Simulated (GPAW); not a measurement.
# GaGeTe (R-3m) in GPAW: reference runs

Reference runs on GaGeTe: the cell as given.

Program: GPAW 26.7.0. These are calculated values, not measurements. Logs are shortened: lines on timing, memory, paths and dates and some standing lists are left out, and cuts for length are marked. The log counts tension as positive stress, the text compression.

### 1 The crystal as given

It takes space group R-3m (No. 166, trigonal). Conventional cell: a = 4.072 Å, b = 4.072 Å, c = 36.015 Å, α = 90.00°, β = 90.00°, γ = 120.00°. Te (site symmetry 3m) is surrounded by 3 Ga at 2.67 Å. Ge (site symmetry 3m) has 1 Ga at 2.44 Å and 3 Ge at 2.48 Å as nearest neighbours. Around Ga (site symmetry 3m) lie 1 Ge at 2.44 Å and 3 Te at 2.67 Å.

The cell is a database's computed one.

### 2 Single point, PBEsol

File run.py:

```python
from ase import Atoms
from ase.dft.bandgap import bandgap
from ase.io import write
from ase.units import GPa
from ase.parallel import parprint
from gpaw import GPAW, PW, setup_paths

setup_paths.insert(0, '.')

atoms = Atoms(['Te', 'Te', 'Ge', 'Ge', 'Ga', 'Ga'],
              cell=[[2.0360825463, 1.1755328062, 12.0049082522],
                    [-2.0360825463, 1.1755328062, 12.0049082522],
                    [0.0, -2.3510656124, 12.0049082522]],
              scaled_positions=[[0.88636525, 0.88636525, 0.88636525],
                                [0.11363475, 0.11363475, 0.11363475],
                                [0.67776313, 0.67776313, 0.67776313],
                                [0.32223687, 0.32223687, 0.32223687],
                                [0.74540703, 0.74540703, 0.74540703],
                                [0.25459297, 0.25459297, 0.25459297]],
              pbc=True)

calc = GPAW(mode=PW(600),
            xc='PBEsol',
            kpts={'size': (8, 8, 8), 'gamma': True},
            occupations={'name': 'fermi-dirac', 'width': 0.05},
            nbands=27,
            convergence={'density': 1e-05, 'energy': 1e-05},
            maxiter=150,
            txt='gpaw.txt')
atoms.calc = calc
energy = atoms.get_potential_energy()
forces = atoms.get_forces()
stress = atoms.get_stress()
calc.write('gs.gpw')
write('result.traj', atoms)
parprint(f'Energy: {energy:.6f} eV')
parprint('Forces (eV/A):')
parprint(forces.round(4))
parprint('Stress (GPa):', (stress / GPa).round(3))
parprint('Fermi level:', round(calc.get_fermi_level(), 4), 'eV')
parprint(f'Gap: {bandgap(calc)[0]:.4f} eV, direct: {bandgap(calc, direct=True)[0]:.4f} eV')
```

Potentials or basis: PAW data sets generated in the run's folder for this functional, pw.

The run is started by

```console
> gpaw-setup -f PBEsol Ga Ge Te
> OMP_NUM_THREADS=1 mpirun -n 4 gpaw python run.py
```

gpaw.txt:

```text
__  _  _
 | _ |_)|_||  |
 |__||  | ||/\| - 26.7.0

Input parameters:
  mode=PW(ecut=600.0),
  convergence={'density': 1e-05, 'energy': 1e-05},
  kpts=MonkhorstPack(size=(8, 8, 8), gamma=True),
  maxiter=150,
  nbands=27,
  occupations=Occupations(name='fermi-dirac', width=0.05),
  xc=XC(name='PBEsol')

Diagonalizing LCAO Hamiltonian
Converting LCAO to pw mode

       Te

       Ga

       Ge

       Ge

       Ga

       Te

Atoms  # Å, Bohr magnetons
|   | symbol |         x |         y |         z |    initial magnetic moments |
|---|--------|-----------|-----------|-----------|-----------------------------|
| 0 |     Te | -0.000000 |  0.000000 | 31.922201 | ( 0.0000,  0.0000,  0.0000) |
| 1 |     Te | -0.000000 | -0.000000 |  4.092524 | ( 0.0000,  0.0000,  0.0000) |
| 2 |     Ge |  0.000000 | -0.000000 | 24.409453 | ( 0.0000,  0.0000,  0.0000) |
| 3 |     Ge |  0.000000 |  0.000000 | 11.605272 | ( 0.0000,  0.0000,  0.0000) |
| 4 |     Ga | -0.000000 | -0.000000 | 26.845629 | ( 0.0000,  0.0000,  0.0000) |
| 5 |     Ga | -0.000000 | -0.000000 |  9.169096 | ( 0.0000,  0.0000,  0.0000) |

Unit cell  # Å
| periodic |         x |         y |         z |   lengths |    angles |
|----------|-----------|-----------|-----------|-----------|-----------|
|      yes |  2.036083 |  1.175533 | 12.004908 | 12.232961 | 19.162066 |
|      yes | -2.036083 |  1.175533 | 12.004908 | 12.232961 | 19.162066 |
|      yes |  0.000000 | -2.351066 | 12.004908 | 12.232961 | 19.162066 |

Number of symmetries: 12
Symmetry operations  # r_c * U_cc + t_c -> r_c
|    | kind |            matrix            |
|----|------|------------------------------|
|  0 |  E   |  1, 0, 0,  0, 1, 0,  0, 0, 1 |
|  1 |  σ   |  1, 0, 0,  0, 0, 1,  0, 1, 0 |
|  2 |  σ   |  0, 1, 0,  1, 0, 0,  0, 0, 1 |
|  3 |  C3  |  0, 1, 0,  0, 0, 1,  1, 0, 0 |
|  4 |  C3  |  0, 0, 1,  1, 0, 0,  0, 1, 0 |
|  5 |  σ   |  0, 0, 1,  0, 1, 0,  1, 0, 0 |
|  6 |  C2  |  0, 0,-1,  0,-1, 0, -1, 0, 0 |
|  7 |  S6  |  0, 0,-1, -1, 0, 0,  0,-1, 0 |
|  8 |  S6  |  0,-1, 0,  0, 0,-1, -1, 0, 0 |
|  9 |  C2  |  0,-1, 0, -1, 0, 0,  0, 0,-1 |
| 10 |  C2  | -1, 0, 0,  0, 0,-1,  0,-1, 0 |
| 11 |  i   | -1, 0, 0,  0,-1, 0,  0, 0,-1 |

BZ-sampling:
  Number of BZ points: 512
  Number of IBZ points: 65

  Monkhorst-Pack size: [8, 8, 8]
  Monkhorst-Pack shift: [0.0625, 0.0625, 0.0625]

K-points  # in reciprocal-cell coordinates
|     |                                coordinates |     weight |
|-----|--------------------------------------------|------------|
|   0 | (  0.00000000,   0.00000000,   0.00000000) | 0.00195312 |
|   1 | (  0.12500000,   0.00000000,  -0.12500000) | 0.01171875 |
|   2 | (  0.12500000,   0.00000000,   0.00000000) | 0.01171875 |
|   3 | (  0.12500000,   0.12500000,  -0.12500000) | 0.01171875 |
|   4 | (  0.12500000,   0.12500000,   0.00000000) | 0.01171875 |
|   5 | (  0.12500000,   0.12500000,   0.12500000) | 0.00390625 |
|   6 | (  0.25000000,  -0.12500000,  -0.12500000) | 0.01171875 |
|   7 | (  0.25000000,   0.00000000,  -0.25000000) | 0.01171875 |
|   8 | (  0.25000000,   0.00000000,  -0.12500000) | 0.02343750 |
|   9 | (  0.25000000,   0.00000000,   0.00000000) | 0.01171875 |
| ... |                                            |            |
|  64 | (  0.50000000,   0.50000000,   0.50000000) | 0.00195312 |

Plane wave coefficients: 5781
Cutoff: 600.0 eV

Spin-components: 1 (collinear spins)
Bands:           27
Projectors:      30
Spin-degeneracy: 2
Datatype:        complex128

Parallelization:
  kpt:    4
  domain: 1
  band:   1

Density:
  Valence electrons: 26.0
  Components: 1
  Grid points: [70 70 70]
  Charge: 0.0  # |e|

Potential:
  Grid points: [70 70 70]

species:
  Te:
    name:    Tellurium
    Z:       52.0
    valence: 6
    core:    46
    charge:  0.0  # [|e|]
    compensation charges:
      type: gauss
      rc: 0.36  # [Å]
      lmax: 2
    cutoffs:
      filter: 2.09  # [Å]
      core: 3.17  # [Å]
    projectors
    | kind |    occ | energy [eV] | rcut [Å] |
    |------|--------|-------------|----------|
    |   5s |  2.000 |     -15.132 |    1.180 |
    |   5p |  4.000 |      -5.970 |    1.196 |
    |    s |        |      12.080 |    1.180 |
    |    p |        |      21.241 |    1.196 |
    |    d |        |       0.000 |    1.238 |

    Using partial waves for Te as LCAO basis

  Ge:
    name:    Germanium
    Z:       32.0
    valence: 4
    core:    28
    charge:  0.0  # [|e|]
    compensation charges:
      type: gauss
      rc: 0.32  # [Å]
      lmax: 2
    cutoffs:
      filter: 1.77  # [Å]
      core: 3.42  # [Å]
    projectors
    | kind |    occ | energy [eV] | rcut [Å] |
    |------|--------|-------------|----------|
    |   4s |  2.000 |     -11.738 |    1.005 |
    |   4p |  2.000 |      -3.898 |    1.005 |
    |    s |        |      15.473 |    1.005 |
    |    p |        |      23.314 |    1.005 |
    |    d |        |       0.000 |    1.005 |

    Using partial waves for Ge as LCAO basis

  Ga:
    name:    Gallium
    Z:       31.0
    valence: 3
    core:    28
    charge:  0.0  # [|e|]
    compensation charges:
      type: gauss
      rc: 0.37  # [Å]
      lmax: 2
    cutoffs:
      filter: 2.06  # [Å]
      core: 4.17  # [Å]
    projectors
    | kind |    occ | energy [eV] | rcut [Å] |
    |------|--------|-------------|----------|
    |   4s |  2.000 |      -8.959 |    1.164 |
    |   4p |  1.000 |      -2.572 |    1.164 |
    |    s |        |      18.252 |    1.164 |
    |    p |        |      24.640 |    1.164 |
    |    d |        |       0.000 |    1.164 |

    Using partial waves for Ga as LCAO basis

Reference energy: -589224.207820  # eV

eigensolver:
  PPCG
  Converge bands: occupied
  niter=2

density mixing:
  MSR1-Mixer
  Pratt-step length: 0.05
  Maximum mixing coefficient: 0.75
  Old densities: 10
  SVD Regularization: 0.005
  Good broyden scale: 1.0
  Trust region scale: 1.0
  Backstep threshold: 4.0
  History deletion threshold: 6.0
  Fourier metric: weight=20.0, sigma=0.015

occupation numbers:
  Fermi-Dirac:
    width: 0.0500  # eV

poisson solver:
  ecut: 4800.0  # eV

xc functional:
  name: PBEsol with 2 nearest neighbor stencil

convergence criteria:
- Maximum integral of absolute [dens]ity change: 1e-05 electrons / valence electron
- Maximum [total energy] change in last 3 cyles: 1e-05 eV / valence electron
- Maximum integral of absolute [eigenst]ate change: 4e-08 eV^2 / valence electron
maximum number of iterations: 150

SCF iterations
|iter     | |      energy | eigst |  dens |
|---------|-|-------------|-------|-------|
|iter:   1| |  -25.246808 | -0.37 |       |
|iter:   2| |  -25.169115 | -2.26 | -0.99 |
|iter:   3| |  -25.227337 | -2.45 | -1.02 |
|iter:   4| |  -24.971130 | -2.68 | -1.26 |
|iter:   5| |  -24.968820 | -4.05 | -1.97 |
|iter:   6| |  -24.968994 | -5.18 | -2.58 |
|iter:   7| |  -24.968985c| -6.15 | -3.09 |
|iter:   8| |  -24.968987c| -7.17 | -3.59 |
|iter:   9| |  -24.968987c| -7.47c| -4.34 |
|iter:  10| |  -24.968987c| -7.97c| -4.92 |
|iter:  11| |  -24.968987c| -8.49c| -5.54c|

Converged in 11 steps
Energy contributions relative to reference atoms: (reference = -589224.207820)

Energy contributions:
  Kinetic:          60.038068
  Coulomb:         -54.962556
  Zero:              0.303948
  External:          0.000000
  Xc:              -30.348359
  Entropy:          -0.000178
  Spinorbit:         0.000000
  ----------------------------
  Free energy:     -24.969077
  Extrapolated:    -24.968987

dipole moment: (0.000000, -0.000000, 0.000685)  # |e|*Ang

Fermi level: 4.650
Eigenvalues  # (at kpt = [0.000, 0.000, 0.000])
| band index |      eig [eV] | occ [0-2] |
|------------|---------------|-----------|
|          0 |        -8.124 |     2.000 |
|        ... |               |           |
|          5 |         1.862 |     2.000 |
|          6 |         3.254 |     2.000 |
|          7 |         3.254 |     2.000 |
|          8 |         3.400 |     2.000 |
|          9 |         3.400 |     2.000 |
|         10 |         3.494 |     2.000 |
|         11 |         3.904 |     2.000 |
|         12 |         3.904 |     2.000 |
|         13 |         4.980 |     0.003 |
|         14 |         5.722 |     0.000 |
|         15 |         6.071 |     0.000 |
|         16 |         7.209 |     0.000 |
|         17 |         7.209 |     0.000 |
|         18 |         8.164 |     0.000 |
|         19 |         8.164 |     0.000 |
|         20 |         8.539 |     0.000 |
|        ... |               |           |
|         26 |        12.056 |     0.000 |

Gap: 0.244 eV
Transition (v -> c):
  (s=0, k=64, n=12, [0.50, 0.50, 0.50]) -> (s=0, k=64, n=13, [0.50, 0.50, 0.50])
No difference between direct/indirect transitions

Forces  # eV/Ang
|        x |        y |        z |
|----------|----------|----------|
|  0.00000 | -0.00000 | -0.04963 |  # Te   0
|  0.00000 |  0.00000 |  0.04963 |  # Te   1
|  0.00000 | -0.00000 | -0.06737 |  # Ge   2
|  0.00000 |  0.00000 |  0.06737 |  # Ge   3
| -0.00000 |  0.00000 |  0.02989 |  # Ga   4
| -0.00000 |  0.00000 | -0.02989 |  # Ga   5

Stress tensor  # eV/Ang^3
|         x |        y |         z |
|-----------|----------|-----------|
|  0.003605 | 0.000000 | -0.000000 |
|  0.000000 | 0.003605 |  0.000000 |
| -0.000000 | 0.000000 |  0.000434 |

# Writing to gs.gpw (mode='')
```

It took 5.4 min on 4 MPI ranks of Arm Neoverse V1, shared host; peak memory 0.76 GiB.

What came out:

```
Free energy            : -24.9691 eV
Pressure               : -0.4 GPa
Largest force          : 0.067 eV/Å
Band gap on the k mesh : 0.24 eV, direct
```

Forces on the atoms (eV/Å):
```
Te   0.000  0.000 -0.050
Te   0.000  0.000  0.050
Ge   0.000  0.000 -0.067
Ge   0.000  0.000  0.067
Ga   0.000  0.000  0.030
Ga   0.000  0.000 -0.030
```

Levels at points of the mesh, in eV from the valence-band top:
| k point | band 9 | band 10 | band 11 | band 12 | band 13 | band 14 | band 15 | band 16 | band 17 | band 18 |
| --- | --- | --- | --- | --- | --- | --- | --- | --- | --- | --- |
| (0.00, 0.00, 0.00) | -1.13 | -1.13 | -1.04 | -0.63 | -0.63 | 0.45 | 1.19 | 1.54 | 2.68 | 2.68 |
| (0.50, 0.00, 0.00) | -2.81 | -2.68 | -2.55 | -1.89 | -1.74 | 0.92 | 1.12 | 1.23 | 1.83 | 2.94 |
| (0.50, 0.50, 0.00) | -2.74 | -2.54 | -2.44 | -1.94 | -1.52 | 0.52 | 1.13 | 1.20 | 1.63 | 3.28 |
| (0.50, 0.50, 0.50) | -1.21 | -1.21 | -0.61 | -0.61 | 0.00 | 0.24 | 0.78 | 1.52 | 2.69 | 2.69 |

Caveat: spin-orbit coupling is left out, which moves the levels of the heavy elements; the program warned that so skewed a cell can give wrong results. A k mesh can miss the band edges.
